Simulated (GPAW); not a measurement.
## Sn: relaxation of cell and atoms with PBEsol+D3

Sn:

```xyz
2
Lattice="-2.9401 2.9401 1.5993 2.9401 -2.9401 1.5993 2.9401 2.9401 -1.5993" Properties=species:S:1:pos:R:3 pbc="T T T"
Sn    0.0000    0.0000    0.0000
Sn    0.0000    2.9401    0.7997
```

```
Program             : GPAW 26.7.0
Task                : relaxation of cell and atoms
Functional          : PBEsol
Dispersion          : D3
Potentials or basis : PAW data sets generated in the run's folder for this functional
Cutoff              : 600 eV
Basis               : pw
k mesh              : 7 × 7 × 7
Occupations         : fermi-dirac, width 0.05 eV
Spin                : no spin polarisation
Maxiter             : 150
Optimizer           : BFGS
Fmax                : 0.02 eV/Å
Max steps           : 60
Convergence         : density=1e-05 forces=0.0001
```

```
Relaxed volume                         : 26.33 Å³/atom
Relaxed cell                           : a = 4.377 Å, b = 4.377 Å, c = 4.377 Å, α = 97.49°, β = 97.49°, γ = 137.66°
Space group after relaxing (to 0.05 Å) : I4_1/amd (No. 141)
Energy gained by relaxing              : 11.2 meV/atom
Ionic steps                            : 6
Pressure after relaxing                : 0.0 GPa
Band gap on the k mesh                 : none (metal or under the smearing width)
Dispersion energy per atom             : -0.167 eV
```

The path:
| step | energy change (eV) | largest force (eV/Å) | pressure (GPa) | volume (Å³) |
| --- | --- | --- | --- | --- |
| 1 | 0.0000 | 0.0000 | -2.57 | 55.30 |
| 2 | -0.0076 | 0.0000 | -2.12 | 54.78 |
| 3 | -0.0223 | 0.0000 | 0.16 | 52.50 |
| 4 | -0.0223 | 0.0000 | 0.00 | 52.65 |
| 5 | -0.0224 | 0.0000 | -0.01 | 52.65 |
| 6 | -0.0224 | 0.0000 | 0.00 | 52.65 |

Final structure:
```cif
data_structure
_symmetry_space_group_name_H-M 'P 1'
_symmetry_Int_Tables_number 1
_cell_length_a 4.3766
_cell_length_b 4.3766
_cell_length_c 4.3766
_cell_angle_alpha 97.494
_cell_angle_beta 97.494
_cell_angle_gamma 137.659
_cell_volume 52.65
loop_
_atom_site_label
_atom_site_type_symbol
_atom_site_fract_x
_atom_site_fract_y
_atom_site_fract_z
_atom_site_occupancy
Sn1 Sn 0.00000 0.00000 0.00000 1
Sn2 Sn 0.75000 0.25000 0.50000 1
```

Levels at points of the mesh, in eV from the Fermi level:
| k point | band 12 | band 13 | band 14 | band 15 | band 16 | band 17 |
| --- | --- | --- | --- | --- | --- | --- |
| (0.00, 0.00, 0.00) | -3.44 | -2.01 | -2.01 | 2.97 | 6.45 | 6.45 |

It took 2.6 min on 1 thread of Arm Neoverse V1 (shared host), peak memory 0.27 GiB.

Caveat: the real-space grid changes only in steps as the cell moves; pairwise dispersion overbinds metals, which lowers pressure and volume.
